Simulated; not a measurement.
## CaPd under changes of volume

One of the cells (21.542 Å³/atom); the others are scaled copies at fixed shape and fractional positions:

```xyz
2
Lattice="3.5057 0.0000 0.0000 0.0000 3.5057 0.0000 0.0000 0.0000 3.5057" Properties=species:S:1:pos:R:3 pbc="T T T"
Pd    1.7528    1.7528    1.7528
Ca    0.0000    0.0000    0.0000
```

The cell comes from a database or a generator and needn't be the stable form of this composition.

- Program: an electronic-structure code
- Functional: PBE
- Potentials or basis: built-in PAW
- Cutoff: 420 eV (not typed: the program's choice for these potentials)
- k mesh: 8 × 8 × 8
- Occupations: fermi-dirac, width 0.05 eV
- Spin: no spin polarisation

```csv
volume (Å³/atom),energy over the lowest point (meV/atom),pressure (GPa)
20.250,?,?
20.680,21.02,4.6
21.111,10.47,3.2
21.542,3.68,1.8
21.973,0.30,0.6
22.404,0.00,-0.4
22.835,2.48,-1.4
```

**Question.** What does the run at 20.250 Å³/atom give?

**Answer.** Energy over the lowest point 35.74 meV/atom; pressure 6.3 GPa.

Worked out: A Birch-Murnaghan fit of order 3 (a polynomial in V^(-2/3)) to the other rows has its minimum at 22.23 Å³/atom with B0 = V·E''(V) = 56 GPa and B' = 4.2. It gives 35.71 meV/atom at 20.250 Å³/atom, against the run's 35.74, and -dE/dV = 6.3 GPa, against 6.3.

Energies are extrapolated to zero smearing.

Run times: 7 timed runs behind this (PBE single point; inputs of 2 atoms) took 0.85 to 1.1 s of wall time each (median 0.88 s), on 2 threads of Arm Neoverse V1. Launch command: `dft run input.yaml --threads 2 --pin off --max-ram 5120MiB --backend cpu --events-out ev --progress --plain --runs-dir out`. The hosts were shared, and the program was a development build.
